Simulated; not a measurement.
SnS, 2 atoms in the cell. The typed cell holds 2 atoms: a = 4.101 Å, b = 4.101 Å, c = 4.101 Å, α = 60.00°, β = 60.00°, γ = 60.00°.  The cell isn't the ideal one: atoms moved at random, drawn with an rms of 0.1 Å.

```yaml
Program: an electronic-structure code
Task: band structure
Functional: PBE
Dispersion: D3(BJ)
Potentials_or_basis: built-in PAW
Cutoff: "420 eV (not typed: the program's choice for these potentials)"
k_mesh: 6 × 6 × 6
Occupations: tetrahedron
Spin: spin-orbit coupling, no magnetisation
Path: "[[\"G\", \"X\", \"W\", \"K\", \"G\", \"L\", \"U\", \"W\", \"L\", \"K\"], [\"U\", \"X\"]]"
Points_for_each_segment_of_the_path: 14
```

Potentials or basis: built-in PAW.

Launch:

```bash
$ dft run input.yaml --threads 1 --pin off --max-ram 2560MiB --backend cpu --events-out ev --progress --plain --runs-dir out
```

Hardware: 1 thread of INTEL(R) XEON(R) PLATINUM 8581C CPU @ 2.30GHz (Emerald Rapids), on a shared host.

How long does it take, and how much memory?

Run time: 20 s on 1 thread of INTEL(R) XEON(R) PLATINUM 8581C CPU @ 2.30GHz (Emerald Rapids), with other jobs on the host, peak memory 0.62 GiB. Counts: scf iterations 7, plane waves 941, k points 112, bands 26.
